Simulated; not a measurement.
The calculation used DFT PBE, scalar-relativistic, plane waves, PAW. All cells share a 420 eV cutoff and Γ-centred k meshes spaced at most about 0.3 Å⁻¹ (about 0.25 or finer for metals, 2π included). Collinear spin in cells that started with moments and kept them past the coarse steps, no spin elsewhere.

All energies are static (0 K, no zero-point motion).

Two forms of VN were relaxed alike.

A. (site moments under 0.1 μB) Space group Fm-3m (No. 225), cubic, a = 4.117 Å. Around V lie 6 N at 2.06 Å; N is surrounded by 6 V at 2.06 Å.

B. (no spin) Space group P-6m2 (No. 187), hexagonal, a = 2.740 Å, c = 2.646 Å. V has 6 N at 2.06 Å and 8 V at 2.65–2.74 Å; N has 6 V at 2.06 Å.

Question: Which form is favoured at zero pressure, and by what margin per atom?

Answer: B is lower, by 196 meV/atom. A has the rock salt type, space group Fm-3m (No. 225), 8.7 Å³/atom and no gap on its mesh; B has the tungsten carbide type, space group P-6m2 (No. 187), 8.6 Å³/atom and no gap. Origin: A is a cell as deposited in COD, relaxed; B is a Materials Project cell, relaxed.

Trial moments died out on the coarse mesh in P-6m2; another magnetic start might hold.

The tungsten carbide form of VN lies 196 meV/atom below rock salt, although the V–N distance is 2.06 Å in both and the volumes nearly match. Stronger individual V–N bonds are therefore an unlikely cause. VN has one electron more per formula unit than the group 4 nitrides, for which rock salt suits the filling well. In rock salt the extra charge enters metal d states around the Fermi level. Trigonal prismatic coordination splits these states differently and brings the V atoms closer together, so the gain probably comes from V–V bonding and a lower density of states at the Fermi level, as in isoelectronic WC.

The order runs against experience, since VN is normally made as rock salt. The likely cause is that the comparison leaves out vibrational entropy, which favours the soft cubic lattice, and the nitrogen vacancies common in real samples. The result thus supports a preference between two ideal crystals, not a prediction of the phase obtained in synthesis, and the tetragonally distorted low-temperature variant of rock salt remains untested.

Wall time of the runs with 2 atoms in the input, where recorded: PBE single point, 4.7 s; PBE cell relaxation (2 runs), 97 s to 2.5 min each. They ran on one thread of Intel Xeon Platinum 8259CL (Skylake/Cascade Lake). Launch command: `dft run input.yaml --threads 1 --pin off --max-ram 2560MiB --backend cpu --events-out ev --progress --plain --runs-dir out`. Each time covers all that its run computed. The hosts were shared, so the times are rough. The program was a development build.
